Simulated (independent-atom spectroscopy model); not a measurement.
Neutron scattering length density of NaInSe₂

Material: NaInSe₂, density 5.162 g/cm³ (from a cell in the Crystallography Open Database). Computed from tabulated neutron scattering lengths and cross sections; absorption goes as the wavelength, and magnetic scattering is left out. The compound holds a resonant absorber, so the scattering length and the 1/v rule are uncertain.

Wavelength 6 Å.

| Item | Value |
| --- | --- |
| Scattering length density | 2.48 × 10⁻⁶ Å⁻² |
| Absorption coefficient | 7.64 cm⁻¹ |
| Incoherent coefficient | 0.0294 cm⁻¹ |
| N × coherent cross section (no crystal structure) | 0.207 cm⁻¹ |
| 1/e length, absorption and incoherent | 1.30 mm |
| X-ray scattering length density at Cu Kα (rₑNΣf₁, Henke) | 37.5 × 10⁻⁶ Å⁻² |
